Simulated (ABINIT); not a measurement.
# AlRh (P1) in ABINIT: convergence with pawecutdg

Aim: find how far pawecutdg must go before the results for AlRh settle, at RPBE. This setting moves, with any that are tied to it; all else stays.

Program: ABINIT 10.8.3 (patched build). These are calculated values, not measurements. Logs are shortened: lines on timing, memory, paths and dates and some standing lists are left out, and cuts for length are marked. The log counts tension as positive stress, the text compression.

## 1. The cell of the first run

The typed cell holds 2 atoms: a = 2.977 Å, b = 2.977 Å, c = 2.977 Å, α = 90.00°, β = 90.00°, γ = 90.00°.

The cell comes from a database or a generator and needn't be the stable form of this composition.

The cell isn't the ideal one: atoms moved at random, drawn with an rms of 0.05 Å.

## 2. With pawecutdg 16.5

File run.abi:

```
# Pseudopotentials
pp_dirpath "./"
pseudos "Rh.GGA_PBE-JTH.xml, Al.GGA_PBE-JTH.xml"

# Structure
acell 2.97732247 2.97732247 2.97732247 Angstrom
rprim
     1.0000000000     0.0000000000     0.0000000000
     0.0000000000     1.0000000000     0.0000000000
     0.0000000000     0.0000000000     1.0000000000
ntypat 2
znucl 45 13
natom 2
typat 1 2
xred
     0.5244490000     0.5227810000     0.5110150000
    -0.0072240000     0.0063910000     0.0015550000
chkprim 0
chksymtnons 0
tolsym 1.0e-6

# Plane-wave basis
ecut 16.0
pawecutdg 16.5
pawxcdev 0

# k points
kptopt 1
ngkpt 9 9 9
nshiftk 1
shiftk 0.0 0.0 0.0

# Exchange and correlation
ixc 15

# Bands and occupations
nband 14
occopt 7
tsmear 0.05 eV

# SCF cycle
nstep 100
tolvrs 1.0e-9

# Output
iomode 3
prtwf 0
prtden 0
prteig 0
prtebands 0
enunit 2
```

Potentials or basis: JTH PAW PBE v2.0.

On the command line:

```console
$ abinit run.abi > log 2>&1
```

run.abo:

```text
.Version 10.8.3 of ABINIT
 Symmetries : space group P1 (#  1); Bravais aP (primitive triclinic)
================================================================================
 Values of the parameters that define the memory need of the present run
     intxc =       0    ionmov =       0      iscf =      17    lmnmax =      18
     lnmax =       6     mgfft =      24  mpssoang =       3    mqgrid =    3001
     natom =       2  nloc_mem =       2    nspden =       1   nspinor =       1
    nsppol =       1      nsym =       1    n1xccc =       1    ntypat =       2
    occopt =       7   xclevel =       2
       mpw =         553          nfft =       13824          nkpt =         365
 PAW method is used; the additional fine FFT grid is defined by:
   mgfftf=        24    nfftf =     13824
================================================================================
================================================================================

--------------------------------------------------------------------------------
------------- Echo of variables that govern the present computation ------------
--------------------------------------------------------------------------------
 -outvars: echo values of preprocessed input variables --------
            acell      5.6263240568E+00  5.6263240568E+00  5.6263240568E+00 Bohr
              amu      1.02905500E+02  2.69815390E+01
          chkprim           0
      chksymtnons           0
             ecut      1.60000000E+01 Hartree
           enunit           2
                       outvar_i_n : Printing only first  50 k-points.
              ixc          15
                       outvar_i_n : Printing only first  50 k-points.
         kptrlatt        9    0    0      0    9    0      0    0    9
          kptrlen      5.06369165E+01
            natom           2
            nband          14
            ngfft          24      24      24
          ngfftdg          24      24      24
             nkpt         365
            nstep         100
             nsym           1
           ntypat           2
                       prtocc : prtvol=0, do not print more k-points.
           occopt           7
        pawecutdg      1.65000000E+01 Hartree
         pawxcdev           0
           prtden           0
        prtebands           0
           prteig           0
            prtwf           0
          spgroup           1
           tolsym      1.00000000E-06
           tolvrs      1.00000000E-09
           tsmear      1.83746611E-03 Hartree
            typat      1  2
           useylm           1
                       outvars : Printing only first  50 k-points.
           xangst      1.5614537921E+00  1.5564876182E+00  1.5214564420E+00
                      -2.1508177523E-02  1.9028067906E-02  4.6297364409E-03
            xcart      2.9507200253E+00  2.9413353167E+00  2.8751359879E+00
                      -4.0644564986E-02  3.5957837047E-02  8.7489339083E-03
             xred      5.2444900000E-01  5.2278100000E-01  5.1101500000E-01
                      -7.2240000000E-03  6.3910000000E-03  1.5550000000E-03
            znucl       45.00000   13.00000
[... 139 lines left out ...]
      -0.007224000000      0.006391000000      0.001555000000
 rms dE/dt=  4.8616E-02; max dE/dt=  7.0510E-02; dE/dt below (all hartree)
    1       0.070509716028      0.037287271195      0.026129661634
    2      -0.072086135763     -0.038098075088     -0.022102784539

 cartesian coordinates (angstrom) at end:
    1      1.56145379206903     1.55648761818907     1.52145644200705
    2     -0.02150817752328     0.01902806790577     0.00462973644085

 cartesian forces (hartree/bohr) at end:
    1     -0.01267220394268    -0.00669934272558    -0.00428631960107
    2      0.01267220394268     0.00669934272558     0.00428631960107
 frms,max,avg= 8.6378717E-03 1.2672204E-02   1.401E-04  7.205E-05 -3.579E-04 h/b

 cartesian forces (eV/Angstrom) at end:
    1     -0.65163092665600    -0.34449405391551    -0.22041141590099
    2      0.65163092665600     0.34449405391551     0.22041141590099
 frms,max,avg= 4.4417722E-01 6.5163093E-01   7.204E-03  3.705E-03 -1.840E-02 e/A
 length scales=  5.626324056811  5.626324056811  5.626324056811 bohr
              =  2.977322470000  2.977322470000  2.977322470000 angstroms
 Fermi (or HOMO) energy (hartree) =   0.53401   Average Vxc (hartree)=  -0.44298
 Eigenvalues (hartree) for nkpt= 365  k points:
 kpt#   1, nband= 14, wtk=  0.00137, kpt=  0.0000  0.0000  0.0000 (reduced coord)
  -2.36121   -1.18085   -1.18074   -1.18051    0.13983    0.35438    0.35472    0.47350
   0.47444    0.47454    0.72499    0.72528    0.72625    0.88858
      occupation numbers for kpt#   1
   2.00000    2.00000    2.00000    2.00000    2.00000    2.00000    2.00000    2.00000
   2.00000    2.00000    0.00000    0.00000    0.00000    0.00000
 prteigrs : prtvol=0 or 1, do not print more k-points.

 Fermi (or HOMO) energy (eV) =  14.53109   Average Vxc (eV)= -12.05417
 Eigenvalues (   eV  ) for nkpt= 365  k points:
 kpt#   1, nband= 14, wtk=  0.00137, kpt=  0.0000  0.0000  0.0000 (reduced coord)
 -64.25190  -32.13253  -32.12957  -32.12324    3.80508    9.64324    9.65237   12.88452
  12.91007   12.91295   19.72804   19.73593   19.76236   24.17958
 prteigrs : prtvol=0 or 1, do not print more k-points.

--- !EnergyTerms
iteration_state     : {dtset: 1, }
comment             : Components of total free energy in Hartree
kinetic             :  1.61176054951184E+01
hartree             :  2.87499392526920E+01
xc                  : -6.28295657533241E+00
Ewald energy        : -8.23824983788282E+01
psp_core            :  2.06245980657225E+00
local_psp           : -9.31407912715586E+01
PAW spherical_terms :  2.13836057368961E+01
internal            : -1.13492635934441E+02
'-kT*entropy'       : -2.13639983474109E-05
total_energy        : -1.13492657298439E+02
total_energy_eV     : -3.08829253383057E+03
...

--- !EnergyTermsDC
iteration_state     : {dtset: 1, }
comment             : '"Double-counting" decomposition of free energy'
band_energy         : -7.15876836762728E+00
Ewald energy        : -8.23824983788282E+01
psp_core            :  2.06245980657225E+00
xc_dc               : -2.71303377723764E+01
PAW spherical_terms :  1.11650956011302E+00
internal            : -1.13492635152147E+02
'-kT*entropy'       : -2.13639983474109E-05
total_energy_dc     : -1.13492656516145E+02
total_energy_dc_eV  : -3.08829251254327E+03
...

--- !EnergyTermsWithPAWCore
iteration_state     : {dtset: 1, }
comment             : 'Components of total free energy, including PAW core contributions'
Total energy        : -5.02766450443313E+03
Total energy DC     : -5.02766450365083E+03
Total energy (eV)   : -1.36809720745338E+05
Total energy DC (eV): -1.36809720724051E+05
...

 Cartesian components of stress tensor (hartree/bohr^3)
  sigma(1 1)= -2.87521351E-04  sigma(3 2)= -7.45616707E-06
  sigma(2 2)= -2.98213234E-04  sigma(3 1)= -1.39253068E-05
  sigma(3 3)= -3.03876335E-04  sigma(2 1)= -2.63362990E-05

-Cartesian components of stress tensor (GPa)         [Pressure=  8.7244E+00 GPa]
- sigma(1 1)= -8.45917020E+00  sigma(3 2)= -2.19368009E-01
- sigma(2 2)= -8.77373626E+00  sigma(3 1)= -4.09696670E-01
- sigma(3 3)= -8.94035044E+00  sigma(2 1)= -7.74840668E-01

== END DATASET(S) ==============================================================
================================================================================

 -outvars: echo values of variables after computation  --------
            acell      5.6263240568E+00  5.6263240568E+00  5.6263240568E+00 Bohr
           etotal     -1.1349265652E+02
            fcart     -1.2672203943E-02 -6.6993427256E-03 -4.2863196011E-03
                       1.2672203943E-02  6.6993427256E-03  4.2863196011E-03
           strten     -2.8752135101E-04 -2.9821323401E-04 -3.0387633512E-04
                      -7.4561670657E-06 -1.3925306762E-05 -2.6336298995E-05
           xangst      1.5614537921E+00  1.5564876182E+00  1.5214564420E+00
                      -2.1508177523E-02  1.9028067906E-02  4.6297364409E-03
             xred      5.2444900000E-01  5.2278100000E-01  5.1101500000E-01
                      -7.2240000000E-03  6.3910000000E-03  1.5550000000E-03
 Calculation completed.
```

Run time: 76 s. Hardware: 1 thread of Arm Neoverse V2, shared host; peak memory 0.18 GiB.

Results:

```yaml
Free_energy: -3088.2925 eV
Pressure: 8.7 GPa
Largest_force: 0.769 eV/Å
Band_gap_on_the_k_mesh: none (metal or under the smearing width)
Valence_electrons_inside_the_program's_atomic_spheres: Rh 15.03; Al 0.79
```

## 3. With pawecutdg 19.2

run.abi: that of step 2 with these lines changed.

```diff
@@ -23,3 +23,3 @@
 ecut 16.0
-pawecutdg 16.5
+pawecutdg 19.2
 pawxcdev 0
```

Potentials or basis: JTH PAW PBE v2.0.

On the command line:

```console
$ abinit run.abi > log 2>&1
```

Run time: 76 s. Hardware: 1 thread of Arm Neoverse V2, shared host; peak memory 0.18 GiB.

Results (log left out):

- Free energy: -3088.2924 eV
- Pressure: 8.8 GPa
- Largest force: 0.770 eV/Å
- Band gap on the k mesh: none (metal or under the smearing width)
- Valence electrons inside the program's atomic spheres: Rh 15.03; Al 0.79

## 4. With pawecutdg 24

run.abi: that of step 3 with these lines changed.

```diff
@@ -23,3 +23,3 @@
 ecut 16.0
-pawecutdg 19.2
+pawecutdg 24.0
 pawxcdev 0
```

On the command line:

```console
$ abinit run.abi > log 2>&1
```

It took 77 s on 1 thread of Arm Neoverse V2, shared host; peak memory 0.18 GiB.

Results (log left out):

```yaml
Free_energy: -3088.2937 eV
Pressure: 8.9 GPa
Largest_force: 0.780 eV/Å
Band_gap_on_the_k_mesh: none (metal or under the smearing width)
Valence_electrons_inside_the_program's_atomic_spheres: Rh 15.03; Al 0.79
```

## 5. With pawecutdg 28.8

run.abi: that of step 4 with these lines changed.

```diff
@@ -23,3 +23,3 @@
 ecut 16.0
-pawecutdg 24.0
+pawecutdg 28.8
 pawxcdev 0
```

On the command line:

```console
$ abinit run.abi > log 2>&1
```

Wall time 82 s (1 thread of Arm Neoverse V2, shared host); peak memory 0.18 GiB.

Results (log left out):

| Quantity | Value |
| --- | --- |
| Free energy | -3088.2931 eV |
| Pressure | 8.8 GPa |
| Largest force | 0.767 eV/Å |
| Band gap on the k mesh | none (metal or under the smearing width) |
| Valence electrons inside the program's atomic spheres | Rh 15.02; Al 0.79 |

## 6. With pawecutdg 35.2

run.abi: that of step 5 with these lines changed.

```diff
@@ -23,3 +23,3 @@
 ecut 16.0
-pawecutdg 28.8
+pawecutdg 35.2
 pawxcdev 0
```

Potentials or basis: JTH PAW PBE v2.0.

On the command line:

```console
$ abinit run.abi > log 2>&1
```

Run time: 79 s. Hardware: 1 thread of Arm Neoverse V2, shared host; peak memory 0.18 GiB.

It converged, with:

- Free energy: -3088.2930 eV
- Pressure: 8.8 GPa
- Largest force: 0.768 eV/Å
- Band gap on the k mesh: none (metal or under the smearing width)
- Valence electrons inside the program's atomic spheres: Rh 15.03; Al 0.79

## 7. With pawecutdg 43.2

run.abi: that of step 6 with these lines changed.

```diff
@@ -23,3 +23,3 @@
 ecut 16.0
-pawecutdg 35.2
+pawecutdg 43.2
 pawxcdev 0
```

On the command line:

```console
$ abinit run.abi > log 2>&1
```

Run time: 83 s. Hardware: 1 thread of Arm Neoverse V2, shared host; peak memory 0.18 GiB.

Results (log left out):

```
Free energy                                           : -3088.2929 eV
Pressure                                              : 8.8 GPa
Largest force                                         : 0.773 eV/Å
Band gap on the k mesh                                : none (metal or under the smearing width)
Valence electrons inside the program's atomic spheres : Rh 15.03; Al 0.79
```

## 8. With pawecutdg 52.8

run.abi: that of step 7 with these lines changed.

```diff
@@ -23,3 +23,3 @@
 ecut 16.0
-pawecutdg 43.2
+pawecutdg 52.8
 pawxcdev 0
```

On the command line:

```console
$ abinit run.abi > log 2>&1
```

Wall time 88 s (1 thread of Arm Neoverse V2, shared host); peak memory 0.19 GiB.

The run converged. Its results:

- Free energy: -3088.2928 eV
- Pressure: 8.8 GPa
- Largest force: 0.771 eV/Å
- Band gap on the k mesh: none (metal or under the smearing width)
- Valence electrons inside the program's atomic spheres: Rh 15.03; Al 0.79

## 9. Summary

```
pawecutdg  energy less the tightest run, at zero smearing (meV/atom)  pressure (GPa)  largest force (eV/Å)  SCF cycles  CPU time (s)  peak memory (GiB)
     16.5                                                       0.15            8.72                 0.769          12            76               0.18
     19.2                                                       0.20            8.76                 0.770          12            76               0.18
       24                                                      -0.43            8.88                 0.780          12            77               0.18
     28.8                                                      -0.13            8.79                 0.767          12            82               0.18
     35.2                                                      -0.08            8.81                 0.768          12            79               0.18
     43.2                                                      -0.04            8.83                 0.773          13            83               0.18
     52.8                                                       0.00            8.80                 0.771          13            88               0.19
```

Against the tightest run, the energy stays within 1 meV/atom from 16.5 on; the pressure stays within 0.1 GPa from 16.5 on; the largest force stays within 0.005 eV/Å from 28.8 on. The tightest run that finished is the yardstick and may itself not be fully converged.

Caveats: the PAW data sets were made with another functional, which shifts forces and pressure a little.
